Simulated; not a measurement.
## CsI: trigonal deformation path

These are results of DFT r2SCAN, scalar-relativistic, plane waves, PAW, not measurements. Settings: plane waves to 500 eV, k-mesh 6×6×6 (Γ-centred), Gaussian smearing 0.05 eV. Spin–orbit coupling is left out, which matters for the heavy elements here. No spin polarisation. Energies are free energies at this smearing, counted from the undisturbed cell; pressure is positive in compression.

The undisturbed cell (as given, not relaxed at this level; it stands at 0.4 GPa):

```
CELL_PARAMETERS angstrom
4.56670 0.00000 0.00000
0.00000 4.56670 0.00000
0.00000 0.00000 4.56670
ATOMIC_POSITIONS crystal
Cs 0.00000 0.00000 0.00000
I 0.50000 0.50000 0.50000
```

At fixed volume and fractional coordinates, lengths along (0.577, 0.577, 0.577) are scaled against those across it; ρ is that ratio over its starting value. At ρ = 2.000 the cell becomes cubic (Fm-3m), and there the slope of the energy vanishes by symmetry.

| ρ | ΔE (meV/atom) | pressure (GPa) | gap on the mesh (eV) |
| --- | --- | --- | --- |
| 0.500 | 4309.0 | 29.6 | 0.00 |
| 0.600 | 1673.8 | 17.0 | 0.72 |
| 0.710 | ? | 6.1 | ? |
| 0.850 | 65.8 | 1.3 | 4.46 |
| 0.930 | 10.1 | 0.5 | 4.60 |
| 1.000 | 0.0 | 0.4 | 4.62 |
| 1.080 | 7.4 | ? | ? |
| 1.200 | 30.8 | 1.0 | 4.62 |
| 1.410 | 70.0 | 2.1 | 4.43 |
| 1.700 | 99.4 | 3.2 | 4.39 |
| 2.000 | 106.4 | ? | ? |

Where the gap reads zero the k-mesh, chosen for the insulator, is on the coarse side.

Give the withheld values.

ΔE (meV/atom) at ρ = 0.710: 483.8; gap on the mesh (eV) at ρ = 0.710: 3.21; pressure (GPa) at ρ = 1.080: 0.5; gap on the mesh (eV) at ρ = 1.080: 4.61; pressure (GPa) at ρ = 2.000: 3.6; gap on the mesh (eV) at ρ = 2.000: 4.49.

Cost: 11 runs of about 1.3 core-minutes in all, on Arm Neoverse V2 (shared hosts).